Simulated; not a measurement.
**Relaxing Zn$_{18}$CS$_{18}$**

The calculation used DFT PBE, scalar-relativistic, plane waves, PAW. Settings: 420 eV cutoff, 2×2×2 k-mesh, shifted by half a step, Gaussian smearing of 0.01 eV, collinear spin.

What was changed: C interstitial, charge +3, atoms relaxed at the host's cell.

The starting moments were lost, and the run ended without a moment.

In a supercell of 37 atoms the defect feels its periodic images.

Command:

```bash
dft run input.yaml --threads 4 --pin off --max-ram 10240MiB --backend cpu --events-out ev --progress --plain --runs-dir out
```

Input:

```yaml
crystal:
  lattice:
    - [-5.766100406, -3.3290596215, 6.3046430618]
    - [5.7661004059, -3.3290596216, 6.3046430618]
    - [1.0e-10, 6.6581192431, 6.3046430618]
  atoms:
    - { symbol: Zn, position: [0.5592670391, 0.2285237561, 0.2118594711] }
    - { symbol: Zn, position: [0.5593146984, 0.8898563726, 0.5502932986] }
    - { symbol: Zn, position: [0.2317051899, 0.559753639, 0.2154365111] }
    - { symbol: Zn, position: [0.8567915135, 0.8476493142, 0.1695425722] }
    - { symbol: Zn, position: [0.233567519, 0.2235972041, 0.5455800489] }
    - { symbol: Zn, position: [0.5631738543, 0.5602774667, 0.8822026257] }
    - { symbol: Zn, position: [0.2317392905, 0.8935219989, 0.8815745713] }
    - { symbol: Zn, position: [0.8945864647, 0.5576425373, 0.5492058063] }
    - { symbol: Zn, position: [0.89455523, 0.2272245518, 0.879768609] }
    - { symbol: Zn, position: [0.6079261241, 0.6147675011, 0.2695487163] }
    - { symbol: Zn, position: [0.6157465746, 0.2866928234, 0.6088748884] }
    - { symbol: Zn, position: [0.3034924721, 0.947754254, 0.2675606587], spin: 0.143 }
    - { symbol: Zn, position: [0.9312250665, 0.3500153568, 0.2488127945], spin: 0.143 }
    - { symbol: Zn, position: [0.2901188446, 0.614342293, 0.6054057869] }
    - { symbol: Zn, position: [0.6080133451, 0.9474184173, 0.9366679161] }
    - { symbol: Zn, position: [0.2886430586, 0.2820253697, 0.9359493447], spin: 0.143 }
    - { symbol: Zn, position: [0.9358948755, 0.9301361401, 0.6713070648] }
    - { symbol: Zn, position: [0.95578378, 0.6067389842, 0.9288337039] }
    - { symbol: S, position: [0.6824464162, 0.3522410809, 0.3413405815] }
    - { symbol: S, position: [0.6825121796, 0.019213084, 0.6741882094] }
    - { symbol: S, position: [0.3506814549, 0.6857505736, 0.3412520954] }
    - { symbol: S, position: [-0.0928751262, 0.0292532245, 0.352493354], spin: 0.143 }
    - { symbol: S, position: [0.3527207528, 0.3505367599, 0.6724257929] }
    - { symbol: S, position: [0.6912341835, 0.6849386811, 0.0070010346] }
    - { symbol: S, position: [0.3519917691, 0.019436443, 0.0069284043], spin: 0.143 }
    - { symbol: S, position: [0.0237433375, 0.6807203794, 0.6689493303] }
    - { symbol: S, position: [0.0216724372, 0.351118408, -0.0001213501], spin: 0.143 }
    - { symbol: S, position: [0.7379099182, 0.7341424843, 0.3974800004] }
    - { symbol: S, position: [0.7429421552, 0.4079298425, 0.729963966] }
    - { symbol: S, position: [0.4155851519, 0.073682309, 0.3955981096] }
    - { symbol: S, position: [0.0787371076, 0.4092482524, 0.3972758237] }
    - { symbol: S, position: [0.4102825297, 0.7396947962, 0.7307868491] }
    - { symbol: S, position: [0.7377455352, 0.0755793046, 0.0560957649] }
    - { symbol: S, position: [0.4102587882, 0.4088924062, 0.0616353964] }
    - { symbol: S, position: [0.0786690379, 0.0753387463, 0.7312315266] }
    - { symbol: S, position: [0.0810492231, 0.7323441438, 0.0541925673] }
    - { symbol: C, position: [0.0759302788, 0.0056505788, 0.3225675184], spin: 0.143 }
  host:
    lattice:
      - [3.8440669373, 0.0, 0.0]
      - [-1.9220334686, 3.3290596216, 0.0]
      - [0.0, 0.0, 6.3046430618]
    atoms:
      - { symbol: Zn, position: [0.3333333333, 0.6666666667, 0.0002666736] }
      - { symbol: Zn, position: [0.6666666667, 0.3333333333, 0.5002666736] }
      - { symbol: S, position: [0.3333333333, 0.6666666667, 0.3747333264] }
      - { symbol: S, position: [0.6666666667, 0.3333333333, 0.8747333264] }
total_charge: 3
basis:
  ecutwfc: 420
  xc_grid: 2
kpoints:
  mp_grid: { grid: [2, 2, 2], shift: [0.5, 0.5, 0.5] }
hamiltonian:
  xc: pbe
scf:
  occupations: { method: gaussian, width: 0.01 }
output:
  forces: true
  stress: false
  eigenvalues: true
  populations: true
  charged_corrections:
    defect_position: [0.14285714, 0.14285714, 0.14285714]
    epsilon: [[9.0014, 0.0, 0.0], [0.0, 9.0014, 0.0], [0.0, 0.0, 9.607]]
  write_density: true
  write_potential: true
  elf: true
  volumetric_format: npy
magnetization:
  spin_polarized: true
relax:
  adjacent_minimum: "off"
  f_tol: 0.025
  max_steps: 45
```

F is the free energy.

Steps:

```csv
step,F − F(1) (eV),largest force component (eV/Å)
1,0.0000,1.990
2,-0.0571,1.019
3,-0.0787,0.050
4,-0.0787,0.050
5,-0.0780,0.085
6,-0.0797,0.004
```

Relaxed structure:

```
CELL_PARAMETERS angstrom
-5.76610 -3.32906 6.30464
5.76610 -3.32906 6.30464
0.00000 6.65812 6.30464
ATOMIC_POSITIONS crystal
Zn 0.56014 0.22845 0.21165
Zn 0.56018 0.89014 0.54994
Zn 0.23155 0.56042 0.21528
Zn 0.85743 0.84835 0.16981
Zn 0.23355 0.22382 0.54534
Zn 0.56370 0.56053 0.88205
Zn 0.23161 0.89376 0.88195
Zn 0.89480 0.55855 0.54846
Zn 0.89481 0.22699 0.88004
Zn 0.60778 0.61460 0.26944
Zn 0.61600 0.28644 0.60796
Zn 0.29924 0.94803 0.26956
Zn 0.93615 0.34784 0.25215
Zn 0.28984 0.61445 0.60497
Zn 0.60786 0.94787 0.93609
Zn 0.28988 0.28338 0.93594
Zn 0.93619 0.93062 0.66941
Zn 0.95573 0.60672 0.92826
S 0.68205 0.35270 0.34062
S 0.68210 0.01909 0.67419
S 0.35066 0.68564 0.34065
S 0.90309 0.03402 0.35548
S 0.35273 0.35045 0.67195
S 0.69071 0.68488 0.00644
S 0.35074 0.01909 0.00716
S 0.02363 0.68057 0.66855
S 0.02366 0.34700 0.00210
S 0.73763 0.73402 0.39697
S 0.74308 0.40761 0.72909
S 0.41560 0.07363 0.39515
S 0.07878 0.40911 0.39677
S 0.40999 0.73952 0.73013
S 0.73762 0.07551 0.05551
S 0.40996 0.40862 0.06103
S 0.07881 0.07523 0.73067
S 0.08093 0.73223 0.05373
C 0.07654 0.00378 0.32522
```

The run converged. It took 120 s on 4 threads of AMD EPYC 9R45 96-Core Processor (Zen 5) (shared host), peak memory 3.2 GiB.